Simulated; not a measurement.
# LuAlO3: the band gap up the ladder of functionals

One table from this session's results is given with a row withheld; the runs are named, their logs left out.

The runs shown are made with an electronic-structure code. PAW datasets, plane waves. (Simulation; spin polarisation is off.)

**The cell**

The cell was relaxed beforehand with r2SCAN.

Space group Pnma (No. 62), orthorhombic; a = 5.329 Å, b = 7.307 Å, c = 5.094 Å in the conventional setting, 9.92 Å³ an atom. Lu has 6 O at 2.19–2.41 Å; Al has 6 O at 1.90–1.93 Å; O has 2 Al at 1.90 Å and 2 Lu at 2.19–2.25 Å; O has 2 Al at 1.90–1.93 Å and 2 Lu at 2.23–2.41 Å.

The structure in full:

```xyz
20
Lattice="5.3291 0.0000 0.0000 0.0000 7.3070 0.0000 0.0000 0.0000 5.0937" Properties=species:S:1:pos:R:3 pbc="T T T"
Lu    4.9922    5.4803    0.0817
Lu    2.3276    5.4803    2.4652
Lu    3.0014    1.8268    2.6285
Lu    0.3369    1.8268    5.0120
Al    2.6645    0.0000    0.0000
Al    2.6645    3.6535    0.0000
Al    0.0000    0.0000    2.5468
Al    0.0000    3.6535    2.5468
O     2.5099    1.8268    0.4945
O     1.0698    4.0216    1.0147
O     1.0698    6.9390    1.0147
O     3.7343    6.9390    1.5322
O     3.7343    4.0216    1.5322
O     5.1744    1.8268    2.0523
O     0.1547    5.4803    3.0414
O     1.5948    0.3681    3.5615
O     1.5948    3.2854    3.5615
O     4.2593    0.3681    4.0790
O     4.2593    3.2854    4.0790
O     2.8192    5.4803    4.5991
```

Set-up of the first run:

The input, input.yaml:

```yaml
crystal:
  lattice:
    - [5.3290612912, 0.0, 0.0]
    - [0.0, 7.3070497765, 0.0]
    - [0.0, 0.0, 5.0936919108]
  atoms:
    - { symbol: Lu, position: [0.936782253, 0.75, 0.0160301478] }
    - { symbol: Lu, position: [0.436782253, 0.75, 0.4839698522] }
    - { symbol: Lu, position: [0.563217747, 0.25, 0.5160301478] }
    - { symbol: Lu, position: [0.063217747, 0.25, 0.9839698522] }
    - { symbol: Al, position: [0.5, 0.0, 0.0] }
    - { symbol: Al, position: [0.5, 0.5, 0.0] }
    - { symbol: Al, position: [0.0, 0.0, 0.5] }
    - { symbol: Al, position: [0.0, 0.5, 0.5] }
    - { symbol: O, position: [0.4709748879, 0.25, 0.0970891804] }
    - { symbol: O, position: [0.2007417004, 0.5503730158, 0.1992057502] }
    - { symbol: O, position: [0.2007417004, 0.9496269842, 0.1992057502] }
    - { symbol: O, position: [0.7007417004, 0.9496269842, 0.3007942498] }
    - { symbol: O, position: [0.7007417004, 0.5503730158, 0.3007942498] }
    - { symbol: O, position: [0.9709748879, 0.25, 0.4029108196] }
    - { symbol: O, position: [0.0290251121, 0.75, 0.5970891804] }
    - { symbol: O, position: [0.2992582996, 0.0503730158, 0.6992057502] }
    - { symbol: O, position: [0.2992582996, 0.4496269842, 0.6992057502] }
    - { symbol: O, position: [0.7992582996, 0.0503730158, 0.8007942498] }
    - { symbol: O, position: [0.7992582996, 0.4496269842, 0.8007942498] }
    - { symbol: O, position: [0.5290251121, 0.75, 0.9029108196] }
kpoints:
  mp_grid: { grid: [6, 4, 6] }
  band_path:
    path:
      - [[0.0, 0.0, 0.0], [0.5, 5.181085237227e-34, 1.02461868339e-18], [0.5, 0.5, 1.02461868339e-18], [6.279531533431e-51, 0.5, -3.453286517449e-35], [0.0, 0.0, 0.0], [1.251737609843e-35, -1.343755027093e-51, 0.5], [0.5, 5.181085237227e-34, 0.5], [0.5, 0.5, 0.5], [1.251737609843e-35, 0.5, 0.5], [1.251737609843e-35, -1.343755027093e-51, 0.5]]
      - [[0.5, 5.181085237227e-34, 1.02461868339e-18], [0.5, 5.181085237227e-34, 0.5]]
      - [[6.279531533431e-51, 0.5, -3.453286517449e-35], [1.251737609843e-35, 0.5, 0.5]]
      - [[0.5, 0.5, 1.02461868339e-18], [0.5, 0.5, 0.5]]
    npoints: 10
hamiltonian:
  xc: pbe
scf:
  occupations: { method: fermi_dirac, width: 0.02 }
  n_extra_bands: 9
output:
  forces: true
  stress: true
  eigenvalues: true
```

Among the steps run: PBE band path; r2SCAN; HSE06 at the same geometry; PBE+SOC at the same geometry; PBE0 at the same geometry.

One of the session's tables, all rows but one given; the rest of the session is left out.

| level | gap (eV) |
| --- | --- |
| PBE | 5.94 |
| r2SCAN | 6.78 |
| HSE06 | 7.76 |
| PBE+SOC | ? |
| PBE0 | 8.50 |

**Question.** Estimate the row for PBE+SOC.

The run gave: gap (eV): 5.91. In the column «gap (eV)» it is the lowest.

Meshes: PBE 6×4×6, r2SCAN 6×4×6, HSE06 4×2×4, PBE+SOC 6×4×6, PBE0 4×2×4

PBE reaches 77 % of the HSE06 value, and r2SCAN 87 %. PBE0 lies 0.75 eV above HSE06, which differs from it by screening the long-range exchange.

Caveats from the session: Warnings in the runs' records: stress scf threshold loose, stress exchange threshold loose.

Time and hardware: 5 timed runs behind this (inputs of 20 atoms) took 40 s to 3.7 min of wall time each (median 44 s), on one NVIDIA H100 GPU, with 2 threads of AMD EPYC 7R13 (Zen 3). Of these: r2SCAN single point, 40 s; PBE band structure, 41 s; PBE0 single point, 2.8 min; HSE06 single point, 3.7 min. This isn't a like-for-like benchmark. The hosts were shared, so the times are rough. The program was a development build.
